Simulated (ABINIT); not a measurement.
# Cr (P6_3/mmc) in ABINIT: a series of runs

The runs below take Cr through band structure, with LDA, PBEsol, BLYP.

All numbers are computed with ABINIT 10.8.3 (patched build); they aren't measurements. Logs are shortened: lines on timing, memory, paths and dates and some standing lists are left out, and cuts for length are marked. The log counts tension as positive stress, the text compression.

## (1) The structure

It takes space group P6_3/mmc (No. 194, hexagonal). The conventional cell has a = 2.714 Å, b = 2.714 Å, c = 4.410 Å, α = 90.00°, β = 90.00°, γ = 120.00°. Cr (site symmetry -6m2) has 12 Cr at 2.71 Å as nearest neighbours.

This isn't the form of Cr at room conditions, which is bcc.

## (2) Band structure, LDA, collinear spin, ferromagnetic start

Contents of run.abi:

```
ndtset 2

pp_dirpath "./"
pseudos "Cr.GGA_PBE-JTH.xml"

acell 2.714 2.714 4.41 Angstrom
rprim
     1.0000000000     0.0000000000     0.0000000000
    -0.5000000000     0.8660254038     0.0000000000
     0.0000000000     0.0000000000     1.0000000000
ntypat 1
znucl 24
natom 2
typat 1 1
xred
     0.6666666667     0.3333333333     0.7500000000
     0.3333333333     0.6666666667     0.2500000000

ecut 28.0
pawecutdg 50.0

ixc 7

occopt 3
tsmear 0.05 eV

nsppol 2
spinat
     0.0000000000     0.0000000000     3.0000000000
     0.0000000000     0.0000000000     3.0000000000

nstep 100

iomode 3
prtwf 0
prteig 0
prtebands 0
prtden1 1

kptopt1 1
ngkpt1 9 9 5
nshiftk1 1
shiftk1 0.0 0.0 0.0
nband1 20
tolvrs1 1.0e-9

iscf2 -2
getden2 1
nband2 26
nbdbuf2 4
tolwfr2 1.0e-11
kptopt2 -7
ndivsm2 8
prteig2 1
kptbounds2
     0.0000000000     0.0000000000     0.0000000000
     0.5000000000     0.0000000000     0.0000000000
     0.3333333333     0.3333333333     0.0000000000
     0.0000000000     0.0000000000     0.0000000000
     0.0000000000     0.0000000000     0.5000000000
     0.5000000000     0.0000000000     0.5000000000
     0.3333333333     0.3333333333     0.5000000000
     0.0000000000     0.0000000000     0.5000000000
```

Potentials or basis: JTH PAW PBE v2.0.

On the command line:

```
$ abinit run.abi > log 2>&1
```

run.abo:

```text
.Version 10.8.3 of ABINIT
 DATASET    1 : space group P6_3/m m c (#194); Bravais hP (primitive hexag.)
================================================================================
 Values of the parameters that define the memory need for DATASET  1.
     intxc =       0    ionmov =       0      iscf =      17    lmnmax =      18
     lnmax =       6     mgfft =      40  mpssoang =       3    mqgrid =    3001
     natom =       2  nloc_mem =       2    nspden =       2   nspinor =       1
    nsppol =       2      nsym =      24    n1xccc =       1    ntypat =       1
    occopt =       3   xclevel =       1
       mpw =        1362          nfft =       29160          nkpt =          36
 PAW method is used; the additional fine FFT grid is defined by:
   mgfftf=        54    nfftf =     69984
================================================================================
================================================================================

 DATASET    2 : space group P6_3/m m c (#194); Bravais hP (primitive hexag.)
================================================================================
 Values of the parameters that define the memory need for DATASET  2.
     intxc =       0    ionmov =       0      iscf =      -2    lmnmax =      18
     lnmax =       6     mgfft =      40  mpssoang =       3    mqgrid =    3001
     natom =       2  nloc_mem =       2    nspden =       2   nspinor =       1
    nsppol =       2      nsym =      24    n1xccc =       1    ntypat =       1
    occopt =       3   xclevel =       1
       mpw =        1368          nfft =       29160          nkpt =          91
 PAW method is used; the additional fine FFT grid is defined by:
   mgfftf=        54    nfftf =     69984
================================================================================
================================================================================

--------------------------------------------------------------------------------
------------- Echo of variables that govern the present computation ------------
--------------------------------------------------------------------------------
 -outvars: echo values of preprocessed input variables --------
            acell      5.1287167057E+00  5.1287167057E+00  8.3336922153E+00 Bohr
              amu      5.19961000E+01
             ecut      2.80000000E+01 Hartree
           getden1          0
           getden2          1
             iscf1         17
             iscf2         -2
                       outvar_i_n : Printing only first  50 k-points.
              ixc           7
           jdtset        1    2
                       outvar_i_n : Printing only first  50 k-points.
           kptopt1          1
           kptopt2         -7
         kptrlatt        9    0    0      0    9    0      0    0    5
          kptrlen1     4.16684611E+01
          kptrlen2     3.00000000E+01
            natom           2
            nband1         20
            nband2         26
           nbdbuf1          0
           nbdbuf2          4
           ndtset           2
           ndivsm1          0
           ndivsm2          8
            ngfft          27      27      40
          ngfftdg          36      36      54
             nkpt1         36
             nkpt2         91
           nspden           2
           nsppol           2
            nstep         100
             nsym          24
           ntypat           1
           occopt           3
        pawecutdg      5.00000000E+01 Hartree
        prtebands           0
           prteig1          0
           prteig2          1
            prtwf           0
            rprim      1.0000000000E+00  0.0000000000E+00  0.0000000000E+00
                      -5.0000000000E-01  8.6602540380E-01  0.0000000000E+00
                       0.0000000000E+00  0.0000000000E+00  1.0000000000E+00
           shiftk1     0.00000000E+00  0.00000000E+00  0.00000000E+00
           shiftk2     5.00000000E-01  5.00000000E-01  5.00000000E-01
          spgroup         194
[... 2124 lines left out ...]
xred      :
- [  6.6667E-01,   3.3333E-01,   7.5000E-01, Cr]
- [  3.3333E-01,   6.6667E-01,   2.5000E-01, Cr]
cartesian_forces: null
force_length_stats: {min: null, max: null, mean: null, }
...

 Integrated electronic and magnetization densities in atomic spheres:
 ------------------------------------------------------------------------------------------------------------
 Radius=ratsph(iatom), smearing ratsm=  0.0000. Diff(up-dn)=approximate z local magnetic moment.
    Atom    Radius    up_density   dn_density  Total(up+dn)  Diff(up-dn)
    1 Cr   2.10818     6.172372     5.849193     12.021565     0.323179
    2 Cr   2.10818     6.172372     5.849193     12.021565     0.323179
 ------------------------------------------------------------------------------------------------------------
  Sum:                12.344744    11.698386     24.043130     0.646358
 Total magnetization (from the atomic spheres):                0.646358
 Total magnetization (exact up - dn):                          0.749253

================================================================================

 ----iterations are completed or convergence reached----

 Mean square residual over all n,k,spin=   63.215E-13; max=  99.953E-13
 reduced coordinates (array xred) for    2 atoms
       0.666666666667      0.333333333333      0.750000000000
       0.333333333333      0.666666666667      0.250000000000

 cartesian coordinates (angstrom) at end:
    1      1.35700000000000     0.78346431530440     3.30750000000000
    2      0.00000000000000     1.56692863060880     1.10250000000000
 length scales=  5.128716705714  5.128716705714  8.333692215253 bohr
              =  2.714000000000  2.714000000000  4.410000000000 angstroms
 Eigenvalues (hartree) for nkpt=  91  k points, SPIN UP:
 kpt#   1, nband= 26, wtk=  1.00000, kpt=  0.0000  0.0000  0.0000 (reduced coord)
  -2.32702   -2.32364   -1.29150   -1.27733   -1.27733   -1.27482   -1.27482   -1.27307
   0.02254    0.15736    0.26736    0.26736    0.26758    0.28108    0.28108    0.29782
   0.29782    0.30810    0.34396    0.34396    0.55348    0.95147    1.04878    1.05033
   1.08632    1.08648
 kpt#   2, nband= 26, wtk=  1.00000, kpt=  0.0333  0.0000  0.0000 (reduced coord)
  -2.32698   -2.32362   -1.29144   -1.27748   -1.27738   -1.27497   -1.27484   -1.27310
   0.02386    0.15832    0.26376    0.26813    0.27089    0.28060    0.28177    0.29664
   0.29728    0.30216    0.34420    0.35167    0.55349    0.94838    1.03435    1.05106
   1.06741    1.08163
 kpt#   3, nband= 26, wtk=  1.00000, kpt=  0.0667  0.0000  0.0000 (reduced coord)
  -2.32689   -2.32358   -1.29124   -1.27792   -1.27752   -1.27543   -1.27491   -1.27317
   0.02781    0.16116    0.25957    0.27040    0.27418    0.27933    0.28380    0.28716
   0.29573    0.29755    0.34490    0.36757    0.55359    0.93656    1.00631    1.03717
   1.05295    1.08577
 kpt#   4, nband= 26, wtk=  1.00000, kpt=  0.1000  0.0000  0.0000 (reduced coord)
  -2.32674   -2.32351   -1.29092   -1.27863   -1.27774   -1.27617   -1.27502   -1.27330
[... 423 lines left out ...]
 kpt#  89, nband= 26, wtk=  1.00000, kpt=  0.0392  0.0392  0.5000 (reduced coord)
  -2.32523   -2.32523   -1.28256   -1.28256   -1.27648   -1.27648   -1.27622   -1.27622
   0.10153    0.10153    0.24614    0.24614    0.26484    0.26484    0.26775    0.26775
   0.33066    0.33066    0.33280    0.33280    0.79577    0.79577    0.96334    0.96334
   1.07018    1.07037
 kpt#  90, nband= 26, wtk=  1.00000, kpt=  0.0196  0.0196  0.5000 (reduced coord)
  -2.32531   -2.32531   -1.28246   -1.28246   -1.27618   -1.27618   -1.27611   -1.27611
   0.09803    0.09803    0.24851    0.24851    0.26515    0.26515    0.26582    0.26582
   0.33096    0.33096    0.33150    0.33150    0.79325    0.79325    0.97189    0.97189
   1.10353    1.10612
 kpt#  91, nband= 26, wtk=  1.00000, kpt=  0.0000  0.0000  0.5000 (reduced coord)
  -2.32533   -2.32533   -1.28243   -1.28243   -1.27607   -1.27607   -1.27607   -1.27607
   0.09684    0.09684    0.24939    0.24939    0.26517    0.26517    0.26517    0.26517
   0.33106    0.33106    0.33106    0.33106    0.79243    0.79243    0.97445    0.97445
   1.11829    1.11829
 Eigenvalues (hartree) for nkpt=  91  k points, SPIN DOWN:
 kpt#   1, nband= 26, wtk=  1.00000, kpt=  0.0000  0.0000  0.0000 (reduced coord)
  -2.31473   -2.31132   -1.27988   -1.26509   -1.26509   -1.26256   -1.26256   -1.26127
   0.02787    0.16491    0.27729    0.27799    0.27799    0.29194    0.29194    0.30927
   0.30927    0.31326    0.35589    0.35589    0.56192    0.95545    1.05345    1.05477
   1.09322    1.09370
 kpt#   2, nband= 26, wtk=  1.00000, kpt=  0.0333  0.0000  0.0000 (reduced coord)
  -2.31470   -2.31130   -1.27981   -1.26525   -1.26514   -1.26272   -1.26259   -1.26130
   0.02919    0.16588    0.27394    0.27876    0.28103    0.29145    0.29263    0.30670
   0.30873    0.30957    0.35614    0.36274    0.56193    0.95252    1.03977    1.05552
   1.07426    1.08773
 kpt#   3, nband= 26, wtk=  1.00000, kpt=  0.0667  0.0000  0.0000 (reduced coord)
  -2.31460   -2.31126   -1.27961   -1.26569   -1.26529   -1.26318   -1.26266   -1.26137
   0.03314    0.16875    0.26976    0.28105    0.28428    0.29013    0.29468    0.29494
   0.30715    0.30810    0.35685    0.37774    0.56199    0.94126    1.01212    1.04398
   1.05745    1.09121
 kpt#   4, nband= 26, wtk=  1.00000, kpt=  0.1000  0.0000  0.0000 (reduced coord)
  -2.31445   -2.31118   -1.27928   -1.26641   -1.26551   -1.26393   -1.26277   -1.26150
[... 424 lines left out ...]
  -2.31293   -2.31293   -1.27083   -1.27083   -1.26426   -1.26426   -1.26398   -1.26398
   0.10709    0.10709    0.25523    0.25523    0.27530    0.27530    0.27845    0.27845
   0.34245    0.34245    0.34450    0.34450    0.80233    0.80233    0.96822    0.96822
   1.07633    1.07666
 kpt#  90, nband= 26, wtk=  1.00000, kpt=  0.0196  0.0196  0.5000 (reduced coord)
  -2.31300   -2.31300   -1.27075   -1.27075   -1.26394   -1.26394   -1.26387   -1.26387
   0.10358    0.10358    0.25742    0.25742    0.27576    0.27576    0.27651    0.27651
   0.34276    0.34276    0.34327    0.34327    0.79982    0.79982    0.97646    0.97646
   1.10957    1.11222
 kpt#  91, nband= 26, wtk=  1.00000, kpt=  0.0000  0.0000  0.5000 (reduced coord)
  -2.31303   -2.31303   -1.27072   -1.27072   -1.26383   -1.26383   -1.26383   -1.26383
   0.10239    0.10239    0.25824    0.25824    0.27585    0.27585    0.27585    0.27585
   0.34286    0.34286    0.34286    0.34286    0.79899    0.79899    0.97892    0.97892
   1.12425    1.12425

== END DATASET(S) ==============================================================
================================================================================

 -outvars: echo values of variables after computation  --------
            acell      5.1287167057E+00  5.1287167057E+00  8.3336922153E+00 Bohr
           etotal1    -1.7493755811E+02
            fcart1     5.2501344443E-29  9.0934996039E-29 -0.0000000000E+00
                      -5.2501344443E-29 -9.0934996039E-29 -0.0000000000E+00
            rprim      1.0000000000E+00  0.0000000000E+00  0.0000000000E+00
                      -5.0000000000E-01  8.6602540380E-01  0.0000000000E+00
                       0.0000000000E+00  0.0000000000E+00  1.0000000000E+00
           strten1     1.3757719208E-03  1.3757719193E-03  1.1323360444E-03
                       0.0000000000E+00  0.0000000000E+00  0.0000000000E+00
           xangst      1.3570000000E+00  7.8346431530E-01  3.3075000000E+00
                       9.6921692124E-19  1.5669286306E+00  1.1025000000E+00
             xred      6.6666666667E-01  3.3333333333E-01  7.5000000000E-01
                       3.3333333333E-01  6.6666666667E-01  2.5000000000E-01
 Calculation completed.
```

It took 3.9 min on 1 thread of Intel Xeon Platinum 8488C (Sapphire Rapids), shared host; peak memory 0.19 GiB.

What came out:

```yaml
Free_energy: -4760.2935 eV
Pressure: -38.1 GPa
Band_gap_on_the_k_mesh: none (metal or under the smearing width)
Net_moment: 0.75 μB per cell
Site_moments: Cr +0.32 μB
Valence_electrons_inside_the_program's_atomic_spheres: Cr 12.02 (radii [1.1156] Å)
```

Stress tensor (GPa, compression positive):
```
-40.48   0.00   0.00
  0.00 -40.48   0.00
  0.00   0.00 -33.31
```

Levels at the corners of the path, in eV from the Fermi level:
Spin up:
```csv
point,band 10,band 11,band 12,band 13,band 14,band 15,band 16,band 17,band 18,band 19
Γ,-3.45,-0.45,-0.45,-0.45,-0.08,-0.08,0.37,0.37,0.65,1.63
M,-2.98,-2.67,-0.94,-0.60,-0.48,-0.04,1.80,1.90,1.97,3.18
K,-2.10,-2.10,-1.91,-0.83,-0.83,0.21,1.52,1.52,1.63,5.58
Γ,-3.45,-0.45,-0.45,-0.45,-0.08,-0.08,0.37,0.37,0.65,1.63
A,-5.09,-0.94,-0.94,-0.51,-0.51,-0.51,-0.51,1.28,1.28,1.28
L,-3.29,-1.83,-1.83,0.48,0.48,0.93,0.93,1.90,1.90,2.78
H,-1.96,-1.93,-1.93,-1.05,-1.05,0.33,0.33,1.71,1.71,6.52
A,-5.09,-0.94,-0.94,-0.51,-0.51,-0.51,-0.51,1.28,1.28,1.28
```
Spin down:
| point | band 11 | band 12 | band 13 | band 14 | band 15 | band 16 | band 17 | band 18 |
| --- | --- | --- | --- | --- | --- | --- | --- | --- |
| Γ | -0.18 | -0.17 | -0.17 | 0.21 | 0.21 | 0.69 | 0.69 | 0.79 |
| M | -2.42 | -0.76 | -0.30 | -0.20 | 0.22 | 2.11 | 2.23 | 2.29 |
| K | -1.88 | -1.68 | -0.55 | -0.55 | 0.50 | 1.81 | 1.81 | 1.95 |
| Γ | -0.18 | -0.17 | -0.17 | 0.21 | 0.21 | 0.69 | 0.69 | 0.79 |
| A | -0.70 | -0.70 | -0.22 | -0.22 | -0.22 | -0.22 | 1.60 | 1.60 |
| L | -1.57 | -1.57 | 0.79 | 0.79 | 1.15 | 1.15 | 2.22 | 2.22 |
| H | -1.70 | -1.70 | -0.81 | -0.81 | 0.63 | 0.63 | 2.01 | 2.01 |
| A | -0.70 | -0.70 | -0.22 | -0.22 | -0.22 | -0.22 | 1.60 | 1.60 |

Caveat: the pressure on the cell as given is tens of GPa; the PAW data sets were made with another functional, which shifts forces and pressure a little.

[end of part 1 of 2]
